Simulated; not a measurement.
The system is GdPd3.

```xyz
4
Lattice="4.0800 0.0000 0.0000 0.0000 4.0800 0.0000 0.0000 0.0000 4.0800" Properties=species:S:1:pos:R:3 pbc="T T T"
Gd    0.0000    0.0000    0.0000
Pd    2.0400    2.0400    0.0000
Pd    2.0400    0.0000    2.0400
Pd    0.0000    2.0400    2.0400
```

Base run:

| Quantity | Value |
| --- | --- |
| Program | unnamed code |
| Functional | PBEsol |
| Potentials or basis | all-electron LAPW, scalar-relativistic |
| Cutoff | 234 eV |
| Density cutoff | 937 eV |
| Basis error allowed | 0.002 eV/atom |
| k mesh | 7 × 7 × 7 |
| Occupations | fermi-dirac, width 0.05 eV |
| Spin | collinear spin, ferromagnetic start |
| Starting moments | [7.0, 0.0, 0.0, 0.0] μB |

Its results: pressure -0.8 GPa; net moment 7.05 μB per cell; site moments Gd +6.97; Pd +0.01 μB.

Task: The run is repeated on the same cell with these changes: functional from PBEsol to LDA. What comes out?

Result: Pressure -5.5 GPa; net moment 7.04 μB per cell; site moments Gd +6.95; Pd +0.01 μB.

LDA binds more tightly than PBEsol, so the same cell stands under less pressure.

Caveats: an open f shell can end in a state above the lowest.

Not every run made on this cell is shown here.

Wall time of the runs with 4 atoms in the input: LDA band structure, 29 s; PBEsol band structure, 30 s. They ran on 4 threads of Arm Neoverse V1. The times give a sense of scale, and aren't a controlled comparison. The hosts were shared, so the times are rough. The program was a development build.
